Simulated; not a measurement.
# BiF5 (I4/m) from LDA to hybrids

All numbers come from an electronic-structure code. The values are computed, non-magnetic, and not measurements.

Structure: a 6-atom cell of BiF5 started from a crystallographic database, at its r2SCAN+rVV10 minimum. It is tetragonal, I4/m (No. 87); a = 6.287 Å, c = 4.259 Å in the conventional setting, 14.03 Å³ an atom. Bi has 6 F at 1.97–2.13 Å; F has 1 Bi at 1.97 Å; F has 2 Bi at 2.13 Å.

```
Bi F
1.0
    -3.14367    3.14367    2.12971
     3.14367   -3.14367    2.12971
     3.14367    3.14367   -2.12971
Bi F
1 5
Direct
  0.00000 0.00000 0.00000
  0.10199 0.29551 0.39751
  0.29551 0.89801 0.19352
  0.89801 0.70449 0.60249
  0.70449 0.10199 0.80648
  0.50000 0.50000 0.00000
```

Relaxed lattice by functional, symmetry kept:
```json
{"functional": "PBE-D3(BJ)", "k mesh": "6×6×6", "a (Å)": "6.670", "c (Å)": "4.336", "volume (Å³/atom)": "16.07"}
{"functional": "r2SCAN+rVV10", "k mesh": "6×6×6", "a (Å)": "6.287", "c (Å)": "4.259", "volume (Å³/atom)": "14.03"}
{"functional": "PBE-D4", "k mesh": "6×6×6", "a (Å)": "6.622", "c (Å)": "4.333", "volume (Å³/atom)": "15.83"}
```

On this one geometry the levels give:
```csv
level,k mesh,gap (eV),kind,edges,least direct gap (eV)
LDA,8×8×8,2.08,indirect,"(-0.115, 0.115, 0.490) → Γ",2.37
PBE,8×8×8,2.23,indirect,X–M (0.20) → Γ,2.51
PBE+SOC,8×8×8,2.27,indirect,"(-0.115, 0.115, 0.490) → Γ",2.54
r2SCAN,8×8×8,2.76,indirect,"(-0.115, 0.115, 0.490) → Γ",3.04
HSE06,4×4×4,4.11,indirect,X → Γ,4.44
DDH-PBE0,4×4×4,6.04,indirect,X → Γ,6.31
PBE0,4×4×4,4.88,indirect,X → Γ,5.21
Hartree-Fock,4×4×4,12.77,indirect,P → Γ,13.01
```
PBE: smearing of 0.02 eV; the others have fixed occupations.
Wave cutoffs: 420 eV, 500 eV (r2SCAN).
Points off the special ones are mesh points or PBE's searched band edges, reused at the other levels.

HSE06 gives an indirect gap of 4.11 eV, from X to Γ; the least direct gap is 4.44 eV at Γ. Spin-orbit coupling changes the PBE gap by +0.04 eV, to 2.27 eV.

r2SCAN covers 28 % of the step from PBE to HSE06. For gaps to 0.1 eV, spin-orbit coupling (up to 0.04 eV here) can be left out. All these functionals give a gap of the same kind, indirect.

r2SCAN (ground state on 6×6×6): ε∞: 2.59 along x and y, 2.64 along z. Born charges, averaged over directions: Bi +4.30, F -1.36 to -0.74 e. PBE (ground state on 6×6×6): The clamped-ion dielectric constant comes out as 2.73 along x and y, 2.84 along z. Born charges, averaged over directions: Bi +4.24, F -1.36 to -0.72 e.

Only the levels marked +SOC include spin-orbit coupling.

Coordinates of k points refer to the reciprocal vectors of the primitive cell of the runs.

The meshes of the hybrids are coarse, so their gaps aren't converged to the digits shown.

Cost: 13 timed runs behind this (inputs of 6 atoms) took 5 s to 2.3 min of wall time each (median 23 s), on 2 threads of AMD EPYC 7R13 (Zen 3), plus one NVIDIA H100 GPU for 5 of the runs. Of these: LDA single point, 5 s on 2 threads; PBE band structure, 6.1 s on 2 threads; PBE-D4 relaxation, 13 s on 2 threads; PBE0 single point, 21 s on one NVIDIA H100 GPU, with 2 threads; PBE-D3(BJ) relaxation, 23 s on 2 threads; r2SCAN+rVV10 relaxation, 54 s on 2 threads. Launch command of the longest: `dft run input.yaml --threads 2 --pin off --max-ram 20275MiB --backend cpu --events-out ev --progress --plain --runs-dir out`. This isn't a like-for-like benchmark. The hosts were shared with other jobs. The program was a development build.
